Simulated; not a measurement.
Level of theory: DFT PBE, scalar-relativistic, plane waves, PAW. All cells share a 420 eV cutoff and Γ-centred k meshes spaced about 0.3 Å⁻¹ or finer (0.25 for metals, 2π included). No spin polarisation.

Relaxed structures of NbH2, with energies over the first row. Coordination counts H atoms around Nb (those within 1.25 times the shortest such distance or 1.15 times the sum of covalent radii, 1.27 where that leaves under three; a plus sign parts nearer from farther groups).

```
#                   form            sites  V (Å³/atom)  coordination  ΔE (meV/atom)
1               P6_3/mmc  Nb 2c; H 2a, 2d          7.6        Nb 3+6              0
2  rutile type, P4_2/mnm      Nb 2a; H 4f          8.8          Nb 6             41
```

A further structure, relaxed alike:

```
CELL_PARAMETERS angstrom
0.00000 2.27998 2.27998
2.27998 0.00000 2.27998
2.27998 2.27998 0.00000
ATOMIC_POSITIONS crystal
Nb 0.00000 0.00000 0.00000
H 0.25000 0.25000 0.25000
H 0.75000 0.75000 0.75000
```

Question: Where does it fall in the ranking, and at what energy?

Answer: It is the lowest, 209 meV/atom below row 1, with space group Fm-3m (No. 225) and 7.9 Å³/atom; it is of the fluorite type. Counting H atoms around Nb, this cell has Nb 8 and row 1 has Nb 3+6. Nb is surrounded by 8 H at 1.97 Å; around H lie 4 Nb at 1.97 Å and 6 H at 2.28 Å.

With hydrogen, zero-point motion can shift such differences by 10 meV/atom or more. Trial moments fell under 0.15 μB along the way in Fm-3m, P6_3/mmc and P4_2/mnm; another start might hold them. With atoms moved at random, the further cell came back. Row 1 and row 2 had no clear such test and can be saddle points. The further cell has the structure into which a cell as deposited in COD relaxes. Some types were kept out of the candidates beforehand, so the set may lack a known form.

Wall time of the runs, where recorded: PBE single point (3 runs, 3 to 6 atoms), 1.2 to 4.7 s each on one thread; PBE cell relaxation (5 runs, 3 to 6 atoms), 6 to 22 s each on one thread; PBE phonon run, 4 min on 3 threads. They ran on AMD EPYC 7R43 (Zen 3). Launch command of the longest: `dft run input.yaml --threads 3 --pin off --max-ram 7680MiB --backend cpu --events-out ev --progress --plain --runs-dir out`. This isn't a like-for-like benchmark. The hosts were shared with other jobs. The program was a development build.
